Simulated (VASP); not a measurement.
Runs of VASP 6.6.1 on MnV. Symmetry: Pm-3m, No. 221, cubic system. The conventional cell has a = 2.873 Å, b = 2.873 Å, c = 2.873 Å, α = 90.00°, β = 90.00°, γ = 90.00°. Around Mn (site symmetry m-3m) lie 8 V at 2.49 Å. Around V (site symmetry m-3m) lie 8 Mn at 2.49 Å. The cell comes from a database or a generator and needn't be the stable form of this composition.

| task | cell | k mesh | cutoff (eV) | mesh quality | gap on the mesh (eV) | pressure (GPa) | relaxed volume (Å³/atom) |
| --- | --- | --- | --- | --- | --- | --- | --- |
| single point | Pm-3m, 11.85 Å³/atom | 6 × 6 × 6 | 520 | coarse | none | (a) | - |
| relaxation of cell and atoms | relaxed | 20 × 20 × 20 | 600 | not flagged | none | 0.0 | 11.84 |
| single point | Pm-3m, 11.84 Å³/atom | 20 × 20 × 20 | 520 | not flagged | none | 0.2 | - |
| relaxation of cell and atoms | relaxed | 6 × 6 × 6 | 600 | coarse | none | 0.0 | 11.86 |
| single point | Pm-3m, 11.64 Å³/atom | 6 × 6 × 6 | 520 | coarse | none | (b) | - |

Alike in all rows: level PBE; potentials or basis VASP PAW PBE potentials, release 64 (Mn_pv, V_sv); no spin polarisation; smearing gaussian 0.1 eV.

Q: Estimate the missing entries.

A: (a) 0.1; (b) 4.7.

Caveats: some runs use coarse meshes.

A gap of «none» marks a metal or a gap under the smearing width.

Wall-clock times with 2 atoms in the input: PBE single point (3 runs), 8.4 to 54 s each; PBE cell relaxation (2 runs), 19 s to 2.2 min each. They ran on one MPI rank of Intel Xeon Platinum 8488C (Sapphire Rapids). Launch command: `mpirun -np 1 vasp_std > vasp.out`. The times give a sense of scale, and aren't a controlled comparison. The hosts were shared, so the times are rough.
